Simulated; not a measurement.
Fe2Ge:

```
CELL_PARAMETERS angstrom
4.16363 0.00000 0.00000
-2.08182 3.60581 0.00000
0.00000 0.00000 2.62647
ATOMIC_POSITIONS crystal
Ge 0.00000 0.00000 0.00000
Fe 0.33333 0.66667 0.50000
Fe 0.66667 0.33333 0.50000
```

The cell comes from a database or a generator and needn't be the stable form of this composition.

Program: an electronic-structure code. Alike in all runs: task band structure; potentials or basis all-electron LAPW, scalar-relativistic; spin collinear, ferromagnetic start; cell as given; k mesh 7 × 7 × 10; cutoff (eV) 307; smearing fermi-dirac 0.05 eV; basis error allowed 0.002 eV/atom.

Question: Order these runs on this cell by their pressure, lowest first.
A. level r2SCAN
B. level PBEsol
C. level LDA

Answer: C (-13.9 GPa), B (-7.0 GPa), A (0.2 GPa).

Timing: 3 timed runs behind this (inputs of 3 atoms) took 21 to 27 s of wall time each, on 4 threads of Intel Xeon Platinum 8375C (Ice Lake). The hosts were shared with other jobs. The program was a development build.
